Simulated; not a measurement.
## From the elastic tensor of LiZn at 8 GPa (stress–strain coefficients) to moduli and sound speeds

All numbers below come from DFT PBEsol, scalar-relativistic, plane waves, PAW. Cutoff 420 eV, 12×12×12 k-points (Γ-centred), Fermi-Dirac smearing of 0.15 eV. No spin polarisation.

The structure is cubic, space group Fd-3m (No. 227). The conventional cell has a = 5.808 Å, b = 5.808 Å, c = 5.808 Å, α = 90.00°, β = 90.00°, γ = 90.00°. Li (site symmetry -43m) is surrounded by 4 Zn at 2.51 Å and 4 Li at 2.51 Å. Zn (site symmetry -43m) has 4 Li at 2.51 Å and 4 Zn at 2.51 Å as nearest neighbours.

In a metal, frequencies and elastic constants depend on the k mesh and the smearing, soft modes and shear constants most. Other phases may be more stable at this pressure.

Relaxed-ion constants (GPa, on the Cartesian axes of the calculation):
```
103.5  69.1  69.1   0.0   0.0   0.0
 69.1 103.5  69.1   0.0   0.0   0.0
 69.1  69.1 103.5   0.0   0.0   0.0
  0.0   0.0   0.0  69.5   0.0   0.0
  0.0   0.0   0.0   0.0  69.5   0.0
  0.0   0.0   0.0   0.0   0.0  69.5
```

Density 4.904 g/cm³; 4 atoms in 48.98 Å³.

The values that follow are for a polycrystal of randomly turned grains, by Hill's mean where one number stands. In a crystal this anisotropic the Voigt and Reuss bounds lie far apart, so Hill's mean and the sound speeds and Debye temperature from it are rough.

With S = C⁻¹: B_V = (C11+C22+C33+2(C12+C13+C23))/9, G_V = (C11+C22+C33−C12−C13−C23+3(C44+C55+C66))/15, 1/B_R = S11+S22+S33+2(S12+S13+S23), 15/G_R = 4(S11+S22+S33−S12−S13−S23)+3(S44+S55+S66); Hill is their mean. Then v_l = √((B+4G/3)/ρ), v_t = √(G/ρ), v_m = [(2/v_t³+1/v_l³)/3]^(−1/3) and Θ = (ħ/k_B)·v_m·(6π²n/V)^(1/3) for n atoms in the volume V; E = 9BG/(3B+G), ν = (3B−2G)/(2(3B+G)) and A^U = 5G_V/G_R + B_V/B_R − 6.

- Bulk modulus, Voigt / Reuss / Hill: 80.6 / 80.6 / 80.6 GPa
- Shear modulus, Voigt / Reuss / Hill: 48.6 / 31.3 / 40.0 GPa
- Young's modulus: 103 GPa
- Poisson ratio: 0.287
- Pugh ratio B/G: 2.02
- Universal anisotropy index: 2.74
- Longitudinal and transverse sound speeds: 5225 and 2854 m/s
- Debye temperature from the mean sound speed: 411 K

Cost: 1 run of about 2.7 core-minutes, on Arm Neoverse V1 (shared hosts).